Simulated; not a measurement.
## Two inputs for Sr₂CaTeO₆

Cell: an entry of the Crystallography Open Database (COD), its atoms then relaxed with r2SCAN in this cell.

Space group P2_1/c (No. 14); a = 5.7992, b = 5.8376, c = 10.0416 Å, β = 125.08°.

```
site  Wyckoff  site symmetry       x       y       z
  Sr       4e              1  0.2577  0.4648  0.7500
  Ca       2c             -1  0.0000  0.5000  0.0000
  Te       2b             -1  0.5000  0.0000  0.0000
  O9       4e              1  0.3545  0.2664  0.0428
 O13       4e              1  0.2735  0.8069  0.0381
 O17       4e              1  0.1960  0.0217  0.7722
```

One atom of each set is listed.

Reference run. Method: Kohn–Sham DFT, r2SCAN, plane waves and PAW, scalar-relativistic, 500 eV cutoff, Γ-centred 5×4×3 k-points, Fermi–Dirac smearing 0.02 eV.

Q: The input is changed as follows: `scf.mixing.preconditioner`: not typed → none; `kpoints.mp_grid.grid`: [5, 4, 3] → [2, 2, 2]; `basis.xc_grid`: not typed → 4. What happens to V_zz (10²¹ V/m²) and η?

A: 

```json
{"site": "Sr", "V_zz reference": "-4.66", "η reference": "0.41", "V_zz changed": "-4.69", "η changed": "0.40"}
{"site": "Ca", "V_zz reference": "0.40", "η reference": "0.57", "V_zz changed": "0.39", "η changed": "0.60"}
{"site": "Te", "V_zz reference": "0.59", "η reference": "0.95", "V_zz changed": "-0.60", "η changed": "0.95"}
{"site": "O9", "V_zz reference": "9.97", "η reference": "0.16", "V_zz changed": "9.94", "η changed": "0.16"}
{"site": "O13", "V_zz reference": "9.88", "η reference": "0.15", "V_zz changed": "9.86", "η changed": "0.15"}
{"site": "O17", "V_zz reference": "10.00", "η reference": "0.08", "V_zz changed": "10.04", "η changed": "0.08"}
```

The largest change of V_zz along a kept axis is on O17, from 10.00 to 10.04. In per cent, |V_zz| changes by +1 on Sr, 0 on O (all sites that start above 0.5, bar those whose gradient vanishes or changes sign or whose main axis turns by over 40°). On Te the largest principal value lies along another axis in the second run, so the two V_zz can't be compared directly. In the changed run the k-mesh is coarser than the standard one, yet the gradients stay close to the reference.

On the reference run: Without spin–orbit coupling the gradients at and beside Te can be off by some per cent, at some sites by more.

Cost: of two timed runs behind this (inputs of 20 atoms), the shorter took 12 s of wall time and the longer 2.2 min, on 4 threads of Arm Neoverse V2. Launch command: `dft run input.yaml --threads 4 --pin off --max-ram 8192MiB --backend cpu --events-out ev --progress --plain --runs-dir out`. The hosts were shared with other jobs. The program was a development build.
